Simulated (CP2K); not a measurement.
Runs of CP2K 2026.2 on TaN. It takes space group Fm-3m (No. 225, cubic). The conventional cell has a = 4.423 Å, b = 4.423 Å, c = 4.423 Å, α = 90.00°, β = 90.00°, γ = 90.00°. Around Ta (site symmetry m-3m) lie 6 N at 2.21 Å. Around N (site symmetry m-3m) lie 6 Ta at 2.21 Å. The cell comes from a database or a generator and needn't be the stable form of this composition.

```csv
level,potentials or basis,smearing,EPS_DEFAULT,NGRIDS,points a segment of the path (NPOINTS),bands added on the path,CUTOFF of the grids,gap on the mesh (eV),pressure (GPa)
PBEsol,"POTENTIAL_UZH Ta GTH-PBE-q13, N GTH-PBE-q5; TZVP-MOLOPT-PBE-GTH basis",fermi-dirac 0.1 eV,1.0E-9,4,10,2,450 Ry,none,(a)
r2SCAN,"POTENTIAL_UZH Ta GTH-SCAN-q13, N GTH-SCAN-q5; TZVP-MOLOPT-SCAN-GTH basis",fermi-dirac 0.05 eV,1.0E-10,4,6,6,675 Ry,none,-11.9
PBE,"POTENTIAL_UZH Ta GTH-PBE-q13, N GTH-PBE-q5; TZVP-MOLOPT-PBE-GTH basis",fermi-dirac 0.05 eV,1.0E-9,5,6,2,450 Ry,none,-5.8
LDA,"GTH_POTENTIALS Ta GTH-PADE-q13, N GTH-PADE-q5; TZVP-MOLOPT-PBE-GTH basis",fermi-dirac 0.0259 eV,1.0E-10,4,10,4,450 Ry,none,-119.4
```

Alike in all rows: task band structure; no spin polarisation; cell as given; k mesh 10 × 10 × 10.

Problem. Fill in the values left out.

Solution. (a) -13.1.

Caveats: spin-orbit coupling is left out, which moves the levels of the heavy elements; the basis of atomic orbitals isn't converged, which shifts pressures, moduli and gaps; the potentials were made for another functional, which shifts forces and pressure (some runs); the pressure on the cell as given is tens of GPa (some runs).

A k mesh can miss the band edges, and the runs leave out spin-orbit coupling on Ta.

A gap of «none» marks a metal or a gap under the smearing width.

Wall time of the runs with 2 atoms in the input: PBE band structure, 82 s; PBEsol band structure, 88 s; LDA band structure, 99 s; r2SCAN band structure, 3.9 min. They ran on one thread of Arm Neoverse V1. Launch command: `OMP_NUM_THREADS=1 cp2k.psmp -i tan_bands.inp -o tan_bands.out`. The times give a sense of scale, and aren't a controlled comparison. The hosts were shared with other jobs.
